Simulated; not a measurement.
The system is YN.

```xyz
2
Lattice="0.0000 2.6480 2.6480 2.6480 0.0000 2.6480 2.6480 2.6480 0.0000" Properties=species:S:1:pos:R:3 pbc="T T T"
Y     0.0000    0.0000    0.0000
N     1.3240    1.3240    1.3240
```

The cell comes from a database or a generator and needn't be the stable form of this composition.

A run of the program on this cell left the log below. Logs are shortened: lines on timing, memory, paths and dates and some standing lists are left out, and cuts for length are marked.

```text
Warning: output.stress: scf.convergence.dr2_threshold = 1e-7 eV (the SCF's general default) is looser than the 2e-10 eV advised for a printed stress (1e-10 eV for each atom of the cell: 2). What an SCF threshold leaves in a stress goes as its square root, and in the free energy as the threshold itself, and one threshold admits the most on a small cell: of the crystals measured, under no hybrid functional and no lock of the moments, on runs that ended without the residual-converged pass, on stresses that held no estimate of that error, the worst erred by over 100 MPa in a component at 1e-7 eV an atom and by under 5 at 1e-10. Set scf.convergence.dr2_threshold to 2e-10 eV or tighter. The threshold is an SCF's pass mark: one that does not reach it within its budget of iterations ends unconverged, or closes short of it on a stop that the run arms, and scf.convergence.dr2_threshold's page says what that costs each kind of run
Warning: output.stress: scf.exx.energy_threshold = 1e-6 eV is looser than the 2e-8 eV advised for a stress under a hybrid functional (1e-8 eV for each atom of the cell: 2). Every SCF of the exchange loop can meet its threshold on dr2 while the loop round them stops early: no threshold on dr2 bounds what that leaves in the stress. Set scf.exx.energy_threshold to 2e-8 eV or tighter. The threshold is the loop's pass mark: a loop that does not reach it within its budget of cycles ends unconverged, and scf.exx.energy_threshold's page has the law
scf.n_extra_bands = 6 over 8 filled bands (N_el = 16.0): the run solves 14 bands
GPUs: using 1 of 1 available (devices: 1).
Engine: dft, x86_64-unknown-linux-gnu
Pseudopotentials: kind: paw
Pseudopotential: Y, paw, valence charge 11, recommended cutoff 420 eV (normal), Y.paw
Pseudopotential: N, paw, valence charge 5, recommended cutoff 420 eV (normal), N.paw
Functional definition: HF
  exchange = exact_x
  correlation = 0
device memory: the entry about to start is reckoned to put 0.4 GiB on a device that reports 51.5 GiB free (of which the cap on the GPU budget leaves the run 18.0 GiB)
GPU FFT provider: cuFFT
GPU libraries: cuBLAS 13.8.2, cuFFT 12.4.0, cuSOLVER 12.3.4
Crystal: 2 atoms, lattice volume = 37.135 Å³
Basis set: ecut = 420 eV, 725 PW (Γ)
Bands: 14, of which v1, the nominal top of the filled ones, is band 8 counted from 1 (7 counted from 0)
Symmetry: 24 space group operations
Space group: F-43m (ITA 216), of the structure as read, at distance tolerance 3.3e-5 Å
k-points: 10 of 125 (time reversal used)
Non-local potential: Y, projectors of the file, l = 0: 3, l = 1: 2, l = 2: 2, l = 3: 1
Non-local potential: N, projectors of the file, l = 0: 2, l = 1: 2, l = 2: 1
PAW form: soft (Blöchl's): semilocal exchange-correlation on the pseudo side does not see the compensation charge
PAW frozen core: Y, regenerated for the run's functional, and the local potential with it (the file was generated under x = pbe(κ = 0.804, μ = 0.2195149727645171), c = pbe(β = 0.06672455060314922))
PAW frozen core: N, regenerated for the run's functional, and the local potential with it (the file was generated under x = pbe(κ = 0.804, μ = 0.2195149727645171), c = pbe(β = 0.06672455060314922))
PAW one-centre angular grid: Y, 590 points (default); XC on 64 Gauss nodes
PAW one-centre angular grid: N, 110 points (default); XC on 64 Gauss nodes
Initial density: superposition of atomic densities (neutral atoms: chi_scale 0, normalization atom), corrected by the library's trained network
Initial wavefunctions: pseudopotential atomic-orbital guess
[... 80 lines left out ...]
Free energy (F): -4185.312510 eV
Frozen-core exchange: fock
Harris-Foulkes:  -4185.312510 eV  (|F-HF|=1.67e-9)
Internal energy: -4185.312510 eV  (E = F + TS)
E sigma→0 (E₀):  -4185.312510 eV
Fermi energy:    9.703550 eV
--- Per-component energies (eV) ---
  E_band       = -212.385244
  E_kinetic    = 435.227475
  E_local      = -808.853431  (includes V_loc(G=0)·N_el)
  E_nonlocal   = 90.729391
  E_hartree    = 265.462237
  E_xc         = 0.000000
  E_vxc        = 0.000000  (∫ρ·V_xc dr)
  E_exx        = -190.224369  (= α·E_x^exact, valence–valence)
  E_paw        = -2946.310893  (= ΣΔE_a)
  E_vpaw       = -79.965287  (= ΣTr[D̂ρ^β])
  E_aug_tail   = 0.000094  (compensation charges beyond the density's cutoff)
  E_ewald      = -1029.950987
  E_core_change = -1.392029  (= ΣΔE_core)
  E_smearing   = -0.000000  (= −TS)
  E_closure    = 0.000001  (closes the sum)
  Σ components = -4185.312510   (vs F -4185.312510, Δ=-9.09e-13)
--- Forces (eV/Å), atoms counted from 1 ---
  atom   1  Y      0.00000000    -0.00000000    -0.00000000
  atom   2  N     -0.00000000     0.00000000     0.00000000
  max |Σ_I F_I| component: 8.33e-17 eV/Å
--- Stress (GPa, compression-positive) ---
        3.682727       0.000000      -0.000000
       -0.000000       3.682727       0.000000
       -0.000000       0.000000       3.682727
  P = ⅓ Tr σ = 3.6827 GPa (36.827 kbar)
--- Band table (eV; the first three rows and the last of 10) ---
  k-point 0: bands = ["-45.3580", "-19.8179", "-19.8179", "-19.8179", "-12.0703", "3.1568", "3.1568", "3.1568", "14.5255", "19.6444", "19.6444", "22.9349", "22.9349", "22.9349"]
  k-point 1: bands = ["-45.3335", "-20.2294", "-19.8599", "-19.8599", "-11.5855", "2.7820", "3.4065", "3.4065", "16.1682", "18.9940", "18.9940", "22.0015", "24.0098", "24.0098"]
  k-point 2: bands = ["-45.2938", "-20.8096", "-19.9265", "-19.9265", "-10.9553", "2.8638", "3.7577", "3.7577", "17.6702", "19.4246", "19.4246", "20.3239", "22.7623", "22.7623"]
  k-point 9: bands = ["-45.2696", "-20.8092", "-20.2247", "-20.0734", "-10.5289", "2.7610", "3.8121", "4.6858", "15.4337", "18.1697", "20.7075", "22.6242", "23.4054", "24.4914"]
```

Q: What input gives this log?

A: Band structure with HF, no spin polarisation. The files as run (others can give the same):

input
```
crystal:
  lattice:
    - [0.0, 2.647993, 2.647993]
    - [2.647993, 0.0, 2.647993]
    - [2.647993, 2.647993, 0.0]
  atoms:
    - { symbol: "Y", position: [0.0, 0.0, 0.0] }
    - { symbol: "N", position: [0.25, 0.25, 0.25] }
hamiltonian:
  xc: hf
  pseudopotentials: { kind: paw }
kpoints:
  mp_grid: { grid: [5, 5, 5] }
  band_path:
    path:
      - [[0.0, 0.0, 0.0], [0.5, 0.0, 0.5], [0.5, 0.25, 0.75], [0.375, 0.375, 0.75], [0.0, 0.0, 0.0], [0.5, 0.5, 0.5], [0.625, 0.25, 0.625], [0.5, 0.25, 0.75], [0.5, 0.5, 0.5], [0.375, 0.375, 0.75]]
      - [[0.625, 0.25, 0.625], [0.5, 0.0, 0.5]]
    npoints: 4
scf:
  occupations: { method: fermi_dirac, width: 0.05 }
  n_extra_bands: 6
output:
  forces: true
  stress: true
  eigenvalues: true
  fatbands: false
  write_density: true
  write_potential: true
  elf: true
  volumetric_format: npy
```

Caveat: the k mesh misses the band edges, so the gap on the mesh is wider than the one along the path; the PAW data sets come from PBE, with cores solved anew for the run's functional, which leaves a small shift of forces and pressure; the thresholds are loose for stress.

Timing: the HF band structure behind this (2 atoms in its input) took 35 s on one NVIDIA H100 GPU, with 2 threads of AMD EPYC 7R13 (Zen 3). The host was shared, so the time is rough. The program was a development build.
